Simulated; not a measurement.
**Telling polymorphs of K2Si3SnO9 apart by ³⁹K**

Computed with an electronic-structure code: DFT, r2SCAN, plane waves and PAW, scalar-relativistic, 500 eV cutoff. Q(³⁹K) = 60.30 mb, I = 3/2. The cells come from the COD and the Materials Project (computed, not necessarily observed phases), with the atoms as given or relaxed (PBE, cell held). Calculated pressures reach 5 GPa in size and forces 0.5 eV/Å in them. Spin–orbit coupling is left out.

Problem. Rank the structures by their largest ³⁹K |C_Q|, smallest first.
A.
K2Si3SnO9
Space group P6_3/m (No. 176); a = 6.8600, c = 10.1200 Å, γ = 120.00°.

```csv
site,Wyckoff,site symmetry,x,y,z
K,4f,3..,0.3333,0.6667,0.0546
Si,6h,m..,0.3815,0.2582,0.2500
Sn,2b,-3..,0.0000,0.0000,0.0000
O13,6h,m..,0.4815,0.0833,0.2500
O19,12i,1,0.2541,0.2436,0.1132
```
B.
K2Si3SnO9
```cif
data_K2Si3SnO9
_symmetry_space_group_name_H-M 'R3:H'
_symmetry_Int_Tables_number 146
_cell_length_a 10.3283
_cell_length_b 10.3283
_cell_length_c 15.0102
_cell_angle_alpha 90.000
_cell_angle_beta 90.000
_cell_angle_gamma 120.000
loop_
_atom_site_label
_atom_site_type_symbol
_atom_site_symmetry_multiplicity
_atom_site_Wyckoff_symbol
_atom_site_fract_x
_atom_site_fract_y
_atom_site_fract_z
K1 K 9 b 0.8904 0.3260 0.3362
K2 K 3 a 0.0000 0.0000 0.5017
Si5 Si 9 b 0.3193 0.2117 0.6628
Si7 Si 9 b 0.6077 0.0094 0.4969
Sn11 Sn 3 a 0.0000 0.0000 0.2544
Sn12 Sn 3 a 0.0000 0.0000 0.7735
O13 O 9 b 0.8212 0.9564 0.8562
O14 O 9 b 0.9515 0.1349 0.6920
O15 O 9 b 0.1901 0.0933 0.1749
O16 O 9 b 0.0725 0.1865 0.3375
O17 O 9 b 0.7540 0.0418 0.5592
O23 O 9 b 0.9856 0.6423 0.3912
```

Solution. B (2.75 MHz), A (4.84 MHz).

Cost: of two timed runs behind this (inputs of 30 atoms), the shorter took 76 s of wall time and the longer 2.8 min, on one thread of Arm Neoverse V1 or Arm Neoverse V2. Launch command of the longer: `dft run input.yaml --threads 1 --pin off --max-ram 2560MiB --backend cpu --events-out ev --progress --plain --runs-dir out`. The hosts were shared with other jobs. The program was a development build.
